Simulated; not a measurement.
This script for the orbital character of the bands of CaO, space group I4/mmm with the program, Python API holds a mistake.

Script `cao.py`:
```python
"""Fat bands of CaO at high-symmetry points."""

from pathlib import Path

import dft as az
import pandas as pd
from pymatgen.core import Lattice, Structure
from pymatgen.io.ase import AseAtomsAdaptor

XC = "r2SCAN"
ECUT = 500
FILLING = "Fermi-Dirac"
WIDTH_EV = 0.02

pmg_structure = Structure(
    Lattice([[-1.667634, 1.667634, 8.513492], [1.667634, -1.667634, 8.513492], [1.667634, 1.667634, -8.513492]]),
    ["Ca", "Ca", "O", "O"],
    [
        [0.320403, 0.320403, 0.0],
        [0.679597, 0.679597, 0.0],
        [0.181814, 0.181814, 0.0],
        [0.818186, 0.818186, 0.0],
    ],
)
xtal = az.Crystal.from_ase(pmg_structure)

points = {"G": (0.0, 0.0, 0.0), "X": (0.0, 0.0, 0.5), "P": (0.25, 0.25, 0.25), "N": (0.0, 0.5, 0.0), "M": (0.5, 0.5, -0.5), "S": (0.25959, 0.74041, -0.25959)}
calc = (
    xtal.calculation()
    .functional(XC)
    .basis(ECUT)
    .kpoints(7)
    .occupations(FILLING, width=WIDTH_EV)
    .band_structure(list(points.values()), intervals=1)
    .fat_bands()
)
def show(event):
    row = event["data"]
    if event["event"] == "scf_iter" and row.get("harris_foulkes_ev") is not None:
        print(f"  iteration {row['iter']:3d}  Harris-Foulkes {row['harris_foulkes_ev']:.5f} eV  residual {row['dr2_ev']:.2e}")


out = calc.session().plan().execute(on_event=show)
r = out.report
file = Path(out.write_results("results")) / "fatbands.tsv"
names = file.read_text().splitlines()[0].lstrip("# ").split("\t")
table = pd.read_csv(file, sep="\t", comment="#", names=names)
near = table[table.e_minus_ef.abs() < 3]
for ik, label in enumerate(points):
    print(label)
    for _, row in near[near.ik == ik].iterrows():
        main = row[names[4:]].astype(float).nlargest(2)
        print(f"   band {int(row.band):3d} {row.e_minus_ef:7.3f} eV  " + ", ".join(f"{k} {v:.2f}" for k, v in main.items()))
```

```console
$ python cao.py
Traceback (most recent call last):
  File "cao.py", line 25, in <module>
    xtal = az.Crystal.from_ase(pmg_structure)
  ...
dft.errors.InputError: Crystal.from_ase: atoms is an ASE Atoms, got a Structure
```
(Library frames cut from the traceback.)

Find the fault and give the corrected script.

The fault: a pymatgen structure is passed where ASE atoms are read. Mended:

```diff
--- before
+++ after
@@ -24,3 +24,3 @@
 )
-xtal = az.Crystal.from_ase(pmg_structure)
+xtal = az.Crystal.from_ase(AseAtomsAdaptor.get_atoms(pmg_structure))
```

After the fix:

Output of `python cao.py`:
```text
  iteration   1  Harris-Foulkes -4786.98484 eV  residual 1.11e-01
  iteration   2  Harris-Foulkes -4787.14392 eV  residual 1.55e-02
  iteration   3  Harris-Foulkes -4787.14218 eV  residual 2.69e-03
  iteration   4  Harris-Foulkes -4787.14196 eV  residual 1.10e-04
  iteration   5  Harris-Foulkes -4787.14200 eV  residual 2.51e-06
  iteration   6  Harris-Foulkes -4787.14200 eV  residual 3.40e-08
  iteration   7  Harris-Foulkes -4787.14200 eV  residual 7.31e-10
G
   band  10  -2.623 eV  o2_l1_2P 0.46, o3_l1_2P 0.46
   band  11  -2.104 eV  o2_l1_2P 0.43, o3_l1_2P 0.43
   band  12  -1.495 eV  o2_l1_2P 0.48, o3_l1_2P 0.48
   band  13  -1.495 eV  o2_l1_2P 0.48, o3_l1_2P 0.48
   band  14  -1.248 eV  o2_l1_2P 0.49, o3_l1_2P 0.49
   band  15  -1.248 eV  o2_l1_2P 0.49, o3_l1_2P 0.49
   band  16   1.196 eV  ca0_l0_4S 0.20, ca1_l0_4S 0.20
X
   band  10  -2.370 eV  o2_l1_2P 0.46, o3_l1_2P 0.46
   band  11  -2.369 eV  o2_l1_2P 0.46, o3_l1_2P 0.46
   band  12  -1.857 eV  o2_l1_2P 0.48, o3_l1_2P 0.48
   band  13  -1.849 eV  o2_l1_2P 0.48, o3_l1_2P 0.48
   band  14  -1.791 eV  o2_l1_2P 0.47, o3_l1_2P 0.47
   band  15  -1.789 eV  o2_l1_2P 0.47, o3_l1_2P 0.47
P
   band  10  -2.369 eV  o2_l1_2P 0.46, o3_l1_2P 0.46
   band  11  -2.369 eV  o2_l1_2P 0.46, o3_l1_2P 0.46
   band  12  -1.856 eV  o2_l1_2P 0.48, o3_l1_2P 0.48
   band  13  -1.850 eV  o2_l1_2P 0.48, o3_l1_2P 0.48
   band  14  -1.790 eV  o2_l1_2P 0.47, o3_l1_2P 0.47
   band  15  -1.790 eV  o2_l1_2P 0.47, o3_l1_2P 0.47
N
   band  12  -2.401 eV  o2_l1_2P 0.46, o3_l1_2P 0.46
   band  13  -2.401 eV  o2_l1_2P 0.46, o3_l1_2P 0.46
   band  14  -2.276 eV  o2_l1_2P 0.46, o3_l1_2P 0.46
   band  15  -2.257 eV  o2_l1_2P 0.46, o3_l1_2P 0.46
M
   band  10  -2.586 eV  o2_l1_2P 0.46, o3_l1_2P 0.46
   band  11  -2.219 eV  o2_l1_2P 0.40, o3_l1_2P 0.40
   band  12  -1.496 eV  o2_l1_2P 0.48, o3_l1_2P 0.48
   band  13  -1.496 eV  o2_l1_2P 0.48, o3_l1_2P 0.48
   band  14  -1.248 eV  o2_l1_2P 0.49, o3_l1_2P 0.49
   band  15  -1.248 eV  o2_l1_2P 0.49, o3_l1_2P 0.49
   band  16   1.864 eV  ca0_l0_4S 0.27, ca1_l0_4S 0.27
S
   band  12  -2.403 eV  o2_l1_2P 0.46, o3_l1_2P 0.46
   band  13  -2.393 eV  o2_l1_2P 0.46, o3_l1_2P 0.46
   band  14  -2.276 eV  o2_l1_2P 0.46, o3_l1_2P 0.46
   band  15  -2.258 eV  o2_l1_2P 0.46, o3_l1_2P 0.46
```

What to keep in mind:
- Total energies depend on the potentials; only differences at equal settings carry meaning. A total without «per atom» is that of the cell as typed.
- The computed bands are complete only to about 4.6 eV above the Fermi level.
- The structure comes from a database of computed cells and needn't be a stable or known phase.
- Gaps and levels are Kohn-Sham values on a finite set of k-points.
- Energies are less the Fermi level and bands count from 0. Only the largest channels are printed, equivalent atoms hold more, and in degenerate sets the split between sites is arbitrary; shells that the potentials lack have no channel.
- The whole script took 11 s on 1 thread of Arm Neoverse V2, with other jobs on the host, peak memory 0.64 GiB.

(Lines on the test bed's own set-up are left out of the output.)
